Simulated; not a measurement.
The system is BaH2.

```
Ba H
1.0
     4.46203    0.00000    0.00000
    -2.23101    3.86423    0.00000
     0.00000    0.00000    6.05529
Ba H
2 4
Direct
  0.33333 0.66667 0.25000
  0.66667 0.33333 0.75000
  0.00000 0.00000 0.00000
  0.00000 0.00000 0.50000
  0.66667 0.33333 0.25000
  0.33333 0.66667 0.75000
```

The cell comes from a database or a generator and needn't be the stable form of this composition.

| Quantity | Value |
| --- | --- |
| Program | unnamed code |
| Task | relaxation of cell and atoms |
| Functional | revPBE |
| Dispersion | D4 |
| Potentials or basis | built-in PAW |
| Cutoff | 420 eV (not typed: the program's choice for these potentials) |
| k mesh | 7 × 7 × 5 |
| Occupations | fermi-dirac, width 0.05 eV |
| Spin | no spin polarisation |

At the start: volume 17.40 Å³/atom.

How do energy, volume and symmetry change on relaxing?

It ends after 6 steps and the volume is 16.28 Å³/atom (-6.4 %); space group P6_3/mmc (No. 194, to 0.05 Å).

The path:
```
step  energy change (eV)  largest force (eV/Å)  volume (Å³)
   1              0.0000                0.0000       104.41
   2             -0.0363                0.0000        95.96
   3             -0.0435                0.0000        98.16
   4             -0.0440                0.0000        97.79
   5             -0.0440                0.0000        97.69
   6             -0.0415                0.0000        97.69
```

Final structure:
```
Ba H
1.0
     4.37725    0.00000    0.00000
    -2.18863    3.79081    0.00000
     0.00000    0.00000    5.88730
Ba H
2 4
Direct
  0.33333 0.66667 0.25000
  0.66667 0.33333 0.75000
  0.00000 0.00000 0.00000
  0.00000 0.00000 0.50000
  0.66667 0.33333 0.25000
  0.33333 0.66667 0.75000
```

Caveat: the plane-wave basis is chosen anew once the cell has moved, so the energies of steps on either side of that aren't comparable; the PAW data sets come from PBE, with cores solved anew for the run's functional, which leaves a small shift of forces and pressure.

Time and hardware: the revPBE+D4 cell relaxation behind this (6 atoms in its input) took 10 s (wall time) on 2 threads of Arm Neoverse V1, with a peak memory of 0.38 GiB. Command: `dft run input.yaml --threads 2 --pin off --max-ram 5632MiB --backend cpu --events-out ev --progress --plain --runs-dir out`. The host was shared, so the time is rough. The program was a development build.
